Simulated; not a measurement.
# La2Co4Si3Ge (P4mm): the equilibrium volume

At what volume is La2Co4Si3Ge (P4mm) free of pressure?

Method: DFT PBE, scalar-relativistic, plane waves, PAW.

3 further runs of the same task are left out: 2 that didn't finish, 1 set aside as unsound or not needed. Runs told in other sessions of the task aren't counted.

## 1. The structure to begin with

Symmetry: P4mm, No. 99, tetragonal system. The conventional cell has a = 3.966 Å, b = 3.966 Å, c = 10.270 Å, α = 90.00°, β = 90.00°, γ = 90.00°. Around Co (site symmetry 2mm) lie 2 Si at 2.29 Å and 2 Ge at 2.37 Å. Co (site symmetry 2mm) has 4 Si at 2.29 to 2.31 Å in its first shell of neighbours. Around La (site symmetry 4mm) lie 4 Ge at 3.12 Å and 4 Si at 3.14 Å and 8 Co at 3.24 to 3.32 Å. Around La (site symmetry 4mm) lie 8 Si at 3.11 to 3.12 Å and 8 Co at 3.20 to 3.22 Å. Ge (site symmetry 4mm) has 4 Co at 2.37 Å in its first shell of neighbours. Si (site symmetry 4mm) has 4 Co at 2.31 Å and 1 Si at 2.71 Å and 4 La at 3.11 Å in its first shell of neighbours. Around Si (site symmetry 4mm) lie 4 Co at 2.29 Å and 1 Si at 2.71 Å and 4 La at 3.12 Å. Si (site symmetry 4mm) has 4 Co at 2.29 Å and 1 Ge at 2.78 Å and 4 La at 3.14 Å in its first shell of neighbours.

As a file:

```cif
data_structure
_symmetry_space_group_name_H-M 'P4mm'
_symmetry_Int_Tables_number 99
_cell_length_a 3.9665
_cell_length_b 3.9665
_cell_length_c 10.2703
_cell_angle_alpha 90.000
_cell_angle_beta 90.000
_cell_angle_gamma 90.000
_cell_volume 161.58
loop_
_atom_site_label
_atom_site_type_symbol
_atom_site_symmetry_multiplicity
_atom_site_Wyckoff_symbol
_atom_site_fract_x
_atom_site_fract_y
_atom_site_fract_z
_atom_site_occupancy
Co1 Co 2 c 0.00000 0.50000 0.25679 1
Co2 Co 2 c 0.50000 0.00000 0.74786 1
La1 La 1 a 0.00000 0.00000 0.99704 1
La2 La 1 b 0.50000 0.50000 0.50119 1
Ge1 Ge 1 b 0.50000 0.50000 0.13046 1
Si1 Si 1 a 0.00000 0.00000 0.63309 1
Si2 Si 1 a 0.00000 0.00000 0.36893 1
Si3 Si 1 b 0.50000 0.50000 0.85999 1
```

## 2. At the starting volume (PBE, 4×4×2 mesh)

Contents of input.yaml:

```yaml
crystal:
  lattice:
    - [3.966468488, 0.0, 0.0]
    - [0.0, 3.966468488, 0.0]
    - [0.0, 0.0, 10.2703004824]
  atoms:
    - { symbol: Co, position: [0.0, 0.5, 0.2567932162] }
    - { symbol: Co, position: [0.5, 0.0, 0.7478558733] }
    - { symbol: Co, position: [0.5, 0.0, 0.2567932162] }
    - { symbol: Co, position: [0.0, 0.5, 0.7478558733] }
    - { symbol: La, position: [0.0, 0.0, 0.9970362054] }
    - { symbol: La, position: [0.5, 0.5, 0.5011944882] }
    - { symbol: Ge, position: [0.5, 0.5, 0.1304576083] }
    - { symbol: Si, position: [0.0, 0.0, 0.6330948756] }
    - { symbol: Si, position: [0.0, 0.0, 0.3689288469] }
    - { symbol: Si, position: [0.5, 0.5, 0.8599887965] }
basis:
  ecutwfc: 420
kpoints:
  mp_grid: { grid: [4, 4, 2] }
hamiltonian:
  xc: pbe
scf:
  occupations: { method: gaussian, width: 0.1 }
output:
  forces: true
  stress: true
  eigenvalues: true
```

Launch:

```console
$ dft run input.yaml --threads 8 --pin off --max-ram 14336MiB --backend cpu --events-out ev --progress --plain --runs-dir out
```

What it wrote (excerpt; [...] marks lines left out):

```text
Warning: RAYON_NUM_THREADS=8 ignored (pool sized by the plan → 8); use --threads N
[...]
Pseudopotentials: kind: paw
Pseudopotential: Co, paw, valence charge 17, recommended cutoff 420 eV (normal), Co.paw
Pseudopotential: La, paw, valence charge 11, recommended cutoff 420 eV (normal), La.paw
Pseudopotential: Ge, paw, valence charge 14, recommended cutoff 420 eV (normal), Ge.paw
Pseudopotential: Si, paw, valence charge 4, recommended cutoff 420 eV (normal), Si.paw
Functional definition: PBE
[...]
Crystal: 10 atoms, lattice volume = 161.581 Å³
Basis set: ecut = 420 eV, 3195 PW (Γ), exchange–correlation on 54×54×144 points (8 copies of the dense FFT grid, shifted against one another)
Bands: 70, of which v1, the nominal top of the filled ones, is band 58 counted from 1 (57 counted from 0)
Symmetry: 8 space group operations
Space group: P4mm (ITA 99), of the structure as read, at distance tolerance 5.4e-5 Å
k-points: 12 of 32
[...]
SCF iter   1: F=—  HF=-39214.042788 eV  |F-HF|=—  |Δ(HF+E_count)|=         —  Δρ=7.50e-3  dr2=1.88e-1  ethr=1.77e-3  ⟨swp⟩=6.4  Hψ=3409  notcnv=0
[...]
SCF iter   9: F=-39214.034773 eV  HF=-39214.034773 eV  |F-HF|=1.84e-8  |Δ(HF+E_count)|=   5.92e-8  Δρ=3.96e-6  dr2=2.76e-8  ethr=8.62e-11  ⟨swp⟩=11.5  Hψ=3989  notcnv=0
[...]
SCF converged after 9 iterations
Free energy (F): -39214.034773 eV
[...]
E sigma→0 (E₀):  -39214.023503 eV
Entropy (-TS):   -0.022541 eV (-2.254 meV/atom)
Fermi energy:    14.005735 eV
[...]
--- Forces (eV/Å), atoms counted from 1 ---
  atom   1  Co     0.00000000     0.00000000    -0.02136977
  atom   2  Co     0.00000000     0.00000000     0.01967725
  atom   3  Co    -0.00000000     0.00000000    -0.02136977
  atom   4  Co    -0.00000000     0.00000000     0.01967725
  atom   5  La     0.00000000     0.00000000    -0.01001429
  atom   6  La     0.00000000     0.00000000    -0.02414224
  atom   7  Ge    -0.00000000     0.00000000     0.37823387
  atom   8  Si    -0.00000000     0.00000000     0.35522758
[...]
--- Stress (GPa, compression-positive) ---
        2.011172       0.000000       0.000000
        0.000000       2.011172       0.000000
        0.000000       0.000000       0.925539
  P = ⅓ Tr σ = 1.6493 GPa (16.493 kbar)
--- Band table (eV; the first three rows and the last of 12) ---
[...]
```

Run time: 2.5 s. Hardware: 8 threads of Arm Neoverse V1, shared host; peak memory 0.75 GiB.

In short: volume 16.158 Å³/atom, pressure 1.65 GPa, metallic.

[end of part 1 of 2]
